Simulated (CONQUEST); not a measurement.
# LaTe (P1) in CONQUEST: convergence with k mesh

Aim: find how far k mesh must go before the results for LaTe settle, at PBEsol. This setting moves, with any that are tied to it; all else stays.

Program: CONQUEST 1.3. These are calculated values, not measurements. Logs are shortened: lines on timing, memory, paths and dates and some standing lists are left out, and cuts for length are marked.

## Step 1: The cell of the first run

The typed cell holds 4 atoms: a = 4.551 Å, b = 4.551 Å, c = 6.436 Å, α = 90.00°, β = 90.00°, γ = 90.00°.

The cell isn't the ideal one: atoms moved at random.

## Step 2: With k mesh 1 × 1 × 1

File Conquest_input:

```
IO.Title LaTe
IO.Coordinates coords.dat
IO.FractionalAtomicCoords T
IO.Iprint 2
IO.Iprint_init 1
General.NumberOfSpecies 2
General.PseudopotentialType hamann
AtomMove.TypeOfRun static
AtomMove.FullStress T
Grid.GridCutoff 120
DM.SolutionMethod diagon
Diag.MPMesh T
Diag.GammaCentred T
Diag.MPMeshX 1
Diag.MPMeshY 1
Diag.MPMeshZ 1
Diag.kT 0.00183747
minE.SCTolerance 1e-6
SC.MaxIters 100
IO.AtomChargeOutput T
%block ChemicalSpeciesLabel
1 138.910 La
2 127.600 Te
%endblock
```

File coords.dat:

```
    8.6000287810     0.0000000000     0.0000000000
    0.0000000000     8.6000287810     0.0000000000
    0.0000000000     0.0000000000    12.1622773381
4
  0.4893470000   0.5111020000   0.5066090000 1 T T T
  0.9893470000   0.0111020000   0.0066090000 1 T T T
  0.0332515000   0.9714575000   0.5153575000 2 T T T
  0.5332515000   0.4714575000   0.0153575000 2 T T T
```

Potentials or basis: PseudoDojo NC PBEsol, DZP, grid cutoff 120 Ha.

Command:

```sh
> OMP_NUM_THREADS=1 Conquest
```

The log of the run:

```text
Simulation cell dimensions:     8.6000 a0 x     8.6000 a0 x    12.1623 a0

      Atomic coordinates (a0)
         Atom         X         Y         Z  Species
            1    4.2084    4.3955    6.1615        1
            2    8.5084    0.0955    0.0804        1
            3    0.2860    8.3546    6.2679        2
            4    4.5860    4.0545    0.1868        2

         Monkhorst-Pack mesh:   1 x   1 x   1 gamma-centred
        This calculation includes non-local pseudopotentials,
         with a maximum core radius of      7.86147460

    Job title: LaTe
    Job to be run: static calculation

[... 5 lines left out ...]
      Using Fermi-Dirac smearing

    Integration grid size:     48 x   48 x   60

    Integration grid spacing:  0.179 a0 x 0.179 a0 x 0.203 a0

    Number of species:  2
    --------------------------------------------------------
    |   #  mass (au)  Charge (e)  SF Rad (a0)  NSF  Label  |
    --------------------------------------------------------
    |   1    138.910      11.000        8.108   33  La     |
    |   2    127.600      16.000        7.095   18  Te     |
    --------------------------------------------------------
          SCF tolerance:                 0.00000100
          SCF iterations:               100

    LibXC version:  6. 2. 2
    Using the GGA functional Perdew, Burke & Ernzerhof SOL
    Using the GGA functional Perdew, Burke & Ernzerhof SOL

           radial cut-off to be used is taken to be max PAO cut-off radius for this species:    7.861475

           greatest ang. mom. for making density from PAOs:  3

           radial cut-off to be used is taken to be max PAO cut-off radius for this species:    6.869827

           greatest ang. mom. for making density from PAOs:  2
[... 24 lines left out ...]
          Total number of electrons        :        54.000086452629901
    PulayMixSC: Pulay iteration     3 residual:              0.27701E-03
          Harris-Foulkes Energy            :      -279.438494733467849 Ha
          GroundState Energy (E-(1/2)TS)   :      -279.438497951599913 Ha
          Free Energy (E-TS)               :      -279.438501169732035 Ha
          DFT Total Energy                 :      -279.438183101602931 Ha
          Total number of electrons        :        54.000096066523547
    PulayMixSC: Pulay iteration     4 residual:              0.15598E-03
          Harris-Foulkes Energy            :      -279.438424870792687 Ha
          GroundState Energy (E-(1/2)TS)   :      -279.438427772840726 Ha
[... 7 lines left out ...]
          DFT Total Energy                 :      -279.438421699917171 Ha
          Total number of electrons        :        54.000104509159414
    PulayMixSC: Pulay iteration     6 residual:              0.98012E-05
          Harris-Foulkes Energy            :      -279.438421644304015 Ha
          GroundState Energy (E-(1/2)TS)   :      -279.438424561263673 Ha
          Free Energy (E-TS)               :      -279.438427478223332 Ha
          DFT Total Energy                 :      -279.438421637295278 Ha
          Total number of electrons        :        54.000104553208814
    PulayMixSC: Pulay iteration     7 residual:              0.19035E-05
          Harris-Foulkes Energy            :      -279.438421638232057 Ha
          GroundState Energy (E-(1/2)TS)   :      -279.438424554780170 Ha
          Free Energy (E-TS)               :      -279.438427471328339 Ha
          DFT Total Energy                 :      -279.438421637763952 Ha
          Total number of electrons        :        54.000103029429091
    PulayMixSC: Pulay iteration     8 residual:              0.38209E-06
    PulayMixSC: Reached SCF tolerance of  0.38209E-06 after      8 iterations
      | Number of electrons      =        54.000103
      |* band energy as 2Tr[K.H] =       -50.040660308368707 Ha
      |  screened ion-ion energy =      -205.552297097621334 Ha
      |  Ha correction           =        -0.921686499226615 Ha
      |  XC correction           =       -22.923791306935641 Ha
      | GS Energy as E-(1/2)TS   =      -279.438424554780170 Ha
      | Free Energy as E-TS      =      -279.438427471328339 Ha
      |* Harris-Foulkes energy   =      -279.438421638232057 Ha
      |* DFT total energy        =      -279.438421637763952 Ha
      |  estimated accuracy      =        -0.000000000468106 Ha

    force: Forces on atoms (Ha/a0)
    force:  Atom   X              Y              Z
    force:     1  -0.0321707102   0.0288069511  -0.0090213753
    force:     2  -0.0321707102   0.0288069511  -0.0090213753
    force:     3   0.0320992062  -0.0282406125   0.0089027161
    force:     4   0.0320992062  -0.0282406125   0.0089027161

    force: Maximum force :        0.03217071(Ha/a0) on atom         1 in x direction
    force: Force Residual:        0.04389379 Ha/a0
    force: Total stress:        -16.52906838     3.45259907    -0.61948576 GPa
                             3.45259907   -15.97753729     0.57042187
                            -0.61948576     0.57042187   -12.38542226
    force: Average pressure:     14.96400931 GPa

    force: Finished force
    get_E_and_F: Change in energy during last step of electronic optimisation:  0.60720E-08

    BIBLIOGRAPHY: Please consider citing the following references in the conquest.bib file

    CONQUEST:         Bowler2002pt, Miyazaki2004, Nakata2020
    Basis:            Bowler2019
    DM:               Bowler:2006xr
    Pseudopotentials: Hamann2013, Bowler2019
    XC references from LibXC:
```

Wall time 52 s (1 thread of AMD EPYC 7B13 (Zen 3), shared host); peak memory 1.2 GiB.

What came out:

- Free energy: -7603.9070 eV
- Pressure: 15.0 GPa
- Largest force: 2.269 eV/Å
- Band gap on the k mesh: 0.95 eV
- Mulliken charges: La +0.30; Te -0.30 e

## Step 3: With k mesh 2 × 2 × 1

Changes to Conquest_input since step 2:

```diff
@@ -13,4 +13,4 @@
 Diag.GammaCentred T
-Diag.MPMeshX 1
-Diag.MPMeshY 1
+Diag.MPMeshX 2
+Diag.MPMeshY 2
 Diag.MPMeshZ 1
```

coords.dat is that of step 2.

Potentials or basis: PseudoDojo NC PBEsol, DZP, grid cutoff 120 Ha.

Command:

```sh
> OMP_NUM_THREADS=1 Conquest
```

Wall time 53 s (1 thread of AMD EPYC 7B13 (Zen 3), shared host); peak memory 1.2 GiB.

What came out:

* Free energy: -7611.1327 eV
* Pressure: 4.4 GPa
* Largest force: 1.061 eV/Å
* Band gap on the k mesh: none (metal or under the smearing width)
* Mulliken charges: La +0.25; Te -0.25 e

## Step 4: With k mesh 2 × 2 × 2

Changes to Conquest_input since step 3:

```diff
@@ -15,3 +15,3 @@
 Diag.MPMeshY 2
-Diag.MPMeshZ 1
+Diag.MPMeshZ 2
 Diag.kT 0.00183747
```

coords.dat is that of step 3.

Command:

```sh
> OMP_NUM_THREADS=1 Conquest
```

Run time: 54 s. Hardware: 1 thread of AMD EPYC 7B13 (Zen 3), shared host; peak memory 1.2 GiB.

Results:

```
Free energy            : -7612.6805 eV
Pressure               : 1.1 GPa
Largest force          : 2.025 eV/Å
Band gap on the k mesh : none (metal or under the smearing width)
Mulliken charges       : La +0.22; Te -0.22 e
```

## Step 5: With k mesh 3 × 3 × 2

Changes to Conquest_input since step 4:

```diff
@@ -13,4 +13,4 @@
 Diag.GammaCentred T
-Diag.MPMeshX 2
-Diag.MPMeshY 2
+Diag.MPMeshX 3
+Diag.MPMeshY 3
 Diag.MPMeshZ 2
```

coords.dat is that of step 4.

Command:

```sh
> OMP_NUM_THREADS=1 Conquest
```

Wall time 53 s (1 thread of AMD EPYC 7B13 (Zen 3), shared host); peak memory 1.2 GiB.

What came out:

- Free energy: -7612.6385 eV
- Pressure: 1.1 GPa
- Largest force: 1.971 eV/Å
- Band gap on the k mesh: none (metal or under the smearing width)
- Mulliken charges: La +0.21; Te -0.21 e

## Step 6: With k mesh 4 × 4 × 3

Changes to Conquest_input since step 5:

```diff
@@ -13,5 +13,5 @@
 Diag.GammaCentred T
-Diag.MPMeshX 3
-Diag.MPMeshY 3
-Diag.MPMeshZ 2
+Diag.MPMeshX 4
+Diag.MPMeshY 4
+Diag.MPMeshZ 3
 Diag.kT 0.00183747
```

coords.dat is that of step 5.

Potentials or basis: PseudoDojo NC PBEsol, DZP, grid cutoff 120 Ha.

Command:

```sh
> OMP_NUM_THREADS=1 Conquest
```

It took 62 s on 1 thread of AMD EPYC 7B13 (Zen 3), shared host; peak memory 1.2 GiB.

Results (log left out):

| Item | Value |
| --- | --- |
| Free energy | -7612.7797 eV |
| Pressure | 0.9 GPa |
| Largest force | 1.700 eV/Å |
| Band gap on the k mesh | none (metal or under the smearing width) |
| Mulliken charges | La +0.20; Te -0.20 e |

## Step 7: With k mesh 5 × 5 × 4

Changes to Conquest_input since step 6:

```diff
@@ -13,5 +13,5 @@
 Diag.GammaCentred T
-Diag.MPMeshX 4
-Diag.MPMeshY 4
-Diag.MPMeshZ 3
+Diag.MPMeshX 5
+Diag.MPMeshY 5
+Diag.MPMeshZ 4
 Diag.kT 0.00183747
```

coords.dat is that of step 6.

Command:

```sh
> OMP_NUM_THREADS=1 Conquest
```

Run time: 72 s. Hardware: 1 thread of AMD EPYC 7B13 (Zen 3), shared host; peak memory 1.2 GiB.

It converged, with:

```
Free energy            : -7612.8845 eV
Pressure               : 0.6 GPa
Largest force          : 1.705 eV/Å
Band gap on the k mesh : none (metal or under the smearing width)
Mulliken charges       : La +0.20; Te -0.20 e
```

## Step 8: With k mesh 6 × 6 × 4

Changes to Conquest_input since step 7:

```diff
@@ -13,4 +13,4 @@
 Diag.GammaCentred T
-Diag.MPMeshX 5
-Diag.MPMeshY 5
+Diag.MPMeshX 6
+Diag.MPMeshY 6
 Diag.MPMeshZ 4
```

coords.dat is that of step 7.

Command:

```sh
> OMP_NUM_THREADS=1 Conquest
```

Wall time 90 s (1 thread of AMD EPYC 7B13 (Zen 3), shared host); peak memory 1.2 GiB.

It converged, with:

```yaml
Free_energy: -7612.8678 eV
Pressure: 0.6 GPa
Largest_force: 1.749 eV/Å
Band_gap_on_the_k_mesh: none (metal or under the smearing width)
Mulliken_charges: La +0.20; Te -0.20 e
```

## Step 9: With k mesh 7 × 7 × 5

Changes to Conquest_input since step 8:

```diff
@@ -13,5 +13,5 @@
 Diag.GammaCentred T
-Diag.MPMeshX 6
-Diag.MPMeshY 6
-Diag.MPMeshZ 4
+Diag.MPMeshX 7
+Diag.MPMeshY 7
+Diag.MPMeshZ 5
 Diag.kT 0.00183747
```

coords.dat is that of step 8.

Potentials or basis: PseudoDojo NC PBEsol, DZP, grid cutoff 120 Ha.

Command:

```sh
> OMP_NUM_THREADS=1 Conquest
```

Wall time 1.7 min (1 thread of AMD EPYC 7B13 (Zen 3), shared host); peak memory 1.2 GiB.

It converged, with:

* Free energy: -7612.8484 eV
* Pressure: 0.7 GPa
* Largest force: 1.761 eV/Å
* Band gap on the k mesh: none (metal or under the smearing width)
* Mulliken charges: La +0.20; Te -0.20 e

## Step 10: With k mesh 9 × 9 × 6

Changes to Conquest_input since step 9:

```diff
@@ -13,5 +13,5 @@
 Diag.GammaCentred T
-Diag.MPMeshX 7
-Diag.MPMeshY 7
-Diag.MPMeshZ 5
+Diag.MPMeshX 9
+Diag.MPMeshY 9
+Diag.MPMeshZ 6
 Diag.kT 0.00183747
```

coords.dat is that of step 9.

Command:

```sh
> OMP_NUM_THREADS=1 Conquest
```

Run time: 2.6 min. Hardware: 1 thread of AMD EPYC 7B13 (Zen 3), shared host; peak memory 1.2 GiB.

It converged, with:

* Free energy: -7612.8589 eV
* Pressure: 0.7 GPa
* Largest force: 1.752 eV/Å
* Band gap on the k mesh: none (metal or under the smearing width)
* Mulliken charges: La +0.20; Te -0.20 e

## Step 11: The series at a glance

```tsv
k mesh	energy less the tightest run, at zero smearing (meV/atom)	pressure (GPa)	largest force (eV/Å)	gap on the mesh (eV)	SCF cycles	CPU time (s)	peak memory (GiB)
1 × 1 × 1	2235.20	14.96	2.269	0.949	8	52	1.2
2 × 2 × 1	432.81	4.44	1.061	0.000	7	53	1.2
2 × 2 × 2	45.26	1.07	2.025	0.000	7	54	1.2
3 × 3 × 2	58.18	1.12	1.971	0.000	6	53	1.2
4 × 4 × 3	21.86	0.85	1.700	0.000	6	62	1.2
5 × 5 × 4	-6.85	0.58	1.705	0.000	6	72	1.2
6 × 6 × 4	-2.22	0.64	1.749	0.000	6	90	1.2
7 × 7 × 5	2.90	0.66	1.761	0.000	6	100	1.2
9 × 9 × 6	0.00	0.66	1.752	0.000	6	160	1.2
```

Against the tightest run, the pressure stays within 0.1 GPa from 5 × 5 × 4 on; the gap on the mesh stays within 0.01 eV from 2 × 2 × 1 on. Not settled before the last step: the energy (to 1 meV/atom), the largest force (to 0.005 eV/Å). Meshes of other sizes hit other points, so gaps and Fermi surfaces needn't settle smoothly. The tightest run that finished is the yardstick and may itself not be fully converged.

Caveats: the basis of atomic orbitals isn't converged, which shifts pressures, moduli and gaps.
